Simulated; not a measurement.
YbS:

```
Yb S
1.0
     0.00000    2.83850    2.83850
     2.83850    0.00000    2.83850
     2.83850    2.83850    0.00000
Yb S
1 1
Cartesian
  2.8385 2.8385 2.8385
  0.0000 0.0000 0.0000
```

Program: an electronic-structure code. Alike in all runs: potentials or basis built-in PAW; cell as given; cutoff (eV) 420; smearing fermi-dirac 0.05 eV.

**Question.** Order these runs on this cell by their band gap on the k mesh, lowest first.
A. level PBEsol+U; spin collinear, ferromagnetic start; U Yb f U = 8 eV; k mesh 8 × 8 × 8; hubbard projectors ortho-atomic (the default); double counting fll (the default); mesh quality not flagged
B. level PBEsol+U; spin collinear, ferromagnetic start; U Yb f U = 5 eV; k mesh 8 × 8 × 8; hubbard projectors ortho-atomic (the default); double counting fll (the default); mesh quality not flagged
C. level PBEsol0; spin collinear, ferromagnetic start; k mesh 4 × 4 × 4; points for each segment of the path 4; mesh quality coarse
D. level HSEsol; spin collinear, ferromagnetic start; k mesh 4 × 4 × 4; points for each segment of the path 4; mesh quality coarse
E. level PBEsol; spin non-collinear, ferromagnetic start, SOC; k mesh 6 × 6 × 6; points for each segment of the path 14; mesh quality not flagged

**Answer.** E (metal), B (0.58 eV), D (0.88 eV), A (1.26 eV), C (1.60 eV).

Caveats: some runs use coarse meshes; the magnetic or orbital state may not be the lowest (some runs); spin-orbit coupling is left out, which moves the levels of the heavy elements (some runs); the density of states is complete only up to the lowest level of the last band computed (some runs); without U or exact exchange the f levels are misplaced, which can close gaps and shift moments and volumes (some runs).

A k mesh can miss the band edges.

Not every run made on this cell is shown here.

Timing: 5 timed runs behind this (inputs of 2 atoms) took 28 s to 3.5 min of wall time each (median 38 s), on 2 threads of Arm Neoverse V1 or Arm Neoverse V2. For example: PBEsol band structure with spin-orbit coupling, 38 s; PBEsol0 band structure, 3 min; HSEsol band structure, 3.5 min. Launch command: `dft run input.yaml --threads 2 --pin off --max-ram 5632MiB --backend cpu --events-out ev --progress --plain --runs-dir out`. This isn't a like-for-like benchmark. The hosts were shared with other jobs. The program was a development build.
